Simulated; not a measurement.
The calculation used an electronic-structure code, DFT PBE, scalar-relativistic, plane waves, PAW. All cells share a 420 eV cutoff and Γ-centred k meshes spaced at most about 0.3 Å⁻¹ (about 0.25 or finer for metals, 2π included). No spin polarisation in the final relaxations.

All energies are static (0 K, no zero-point motion).

Compare these two cells of ZrGe, each relaxed at this level.

A.

```xyz
4
Lattice="0.0000 3.4026 3.4026 3.4026 0.0000 3.4026 3.4026 3.4026 0.0000" Properties=species:S:1:pos:R:3 pbc="T T T"
Zr    3.4026    3.4026    3.4026
Zr    5.1040    5.1040    5.1040
Ge    0.0000    0.0000    0.0000
Ge    1.7013    1.7013    1.7013
```

B.

```xyz
2
Lattice="3.0790 0.0000 0.0000 -1.5395 2.6665 0.0000 0.0000 0.0000 5.4654" Properties=species:S:1:pos:R:3 pbc="T T T"
Zr    0.0000    0.0000    0.0000
Ge    0.0000    0.0000    2.7327
```

**Question.** Which would you expect to be lower, and how large is the difference?

**Answer.** A is lower, by 206 meV/atom. A has the NaTl (B32) type, space group Fd-3m (No. 227), 19.7 Å³/atom and no gap on its mesh; B has space group P6/mmm (No. 191), 22.4 Å³/atom and no gap. Counting Ge atoms around Zr (those within 1.25 times the shortest such distance or 1.15 times the sum of covalent radii; a plus sign parts nearer from farther groups), A has Zr 4+6 and B has Zr 2. The denser one is the lower, and pressure would at first widen the difference. Even the lower one lies +0.04 eV/atom against the reference forms of the elements (uncorrected), so neither is stable at this level. Both come from invented guesses. A third cell relaxed alike, in Pnma (a Materials Project cell), lies 0.86 eV/atom below the lower of the two.

Cells relaxed within their symmetry can be saddle points.

Cost: 3 of the runs behind this (PBE cell relaxation; inputs of 2 to 8 atoms) needed 51 s to 12 min of wall time each, on one thread of Intel Xeon at 2.7 GHz. Launch command: `dft run input.yaml --threads 1 --pin off --max-ram 2560MiB --backend cpu --events-out ev --progress --plain --runs-dir out`. The hosts were shared, and the program was a development build.
